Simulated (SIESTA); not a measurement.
Runs of SIESTA 5.4.2 on SiO2. The structure is trigonal, space group P3_221 (No. 154). The conventional cell has a = 4.917 Å, b = 4.917 Å, c = 5.432 Å, α = 90.00°, β = 90.00°, γ = 120.00°. Around Si (site symmetry 2) lie 4 O at 1.61 to 1.62 Å. O (site symmetry 1) has 2 Si at 1.61 to 1.62 Å as nearest neighbours. The cell comes from a database or a generator and needn't be the stable form of this composition.

| task | level | potentials or basis | cell | k mesh | mesh quality | gap on the mesh (eV) | pressure (GPa) | V0 of scaled cells (Å³/atom) | B0 (GPa) | largest force (eV/Å) |
| --- | --- | --- | --- | --- | --- | --- | --- | --- | --- | --- |
| equation of state | PBEsol | PseudoDojo 0.4 standard (PBEsol files), DZP (energy shift 0.003 Ry) | as given | 4 × 4 × 4 | coarse | - | - | (a) | 176 | - |
| single point | PBE | PseudoDojo 0.4 standard (PBE files), DZP (energy shift 0.003 Ry) | as given | 6 × 6 × 5 | not flagged | 6.03 | (b) | - | - | 0.66 |
| equation of state | LDA | PseudoDojo 0.4 standard (LDA files), DZP (energy shift 0.003 Ry) | as given | 4 × 4 × 4 | coarse | - | - | 12.58 | 186 | - |
| single point | PBE | PseudoDojo 0.4 standard (PBE files), DZP (energy shift 0.003 Ry) | atoms moved at random, drawn with an rms of 0.05 Å | 6 × 6 × 5 | not flagged | 5.67 | 9.4 | - | - | 7.00 |

Alike in all rows: no spin polarisation; smearing fermi-dirac 0.05 eV; grid cutoff 800 Ry; energy shift 0.003 Ry.

Q: Estimate the missing entries.

A: (a) 12.95; (b) 7.7.

Caveats: some runs use coarse meshes; the basis of atomic orbitals isn't converged, which shifts pressures, moduli and gaps; the cell was scaled at fixed shape and fractional positions, which overstates the stiffness of a crystal with free parameters, most of all of layers and chains (some runs); an odd mesh through Γ misses points on the zone boundary, where band edges often lie (some runs).

Wall-clock times with 9 atoms in the input: PBE single point (2 runs), 2 to 2.1 min each on one thread of Arm Neoverse V1; LDA equation of state, 9.1 min on one thread of Arm Neoverse V2; PBEsol equation of state, 12 min on one thread of Arm Neoverse V1. This isn't a like-for-like benchmark. The hosts were shared with other jobs.
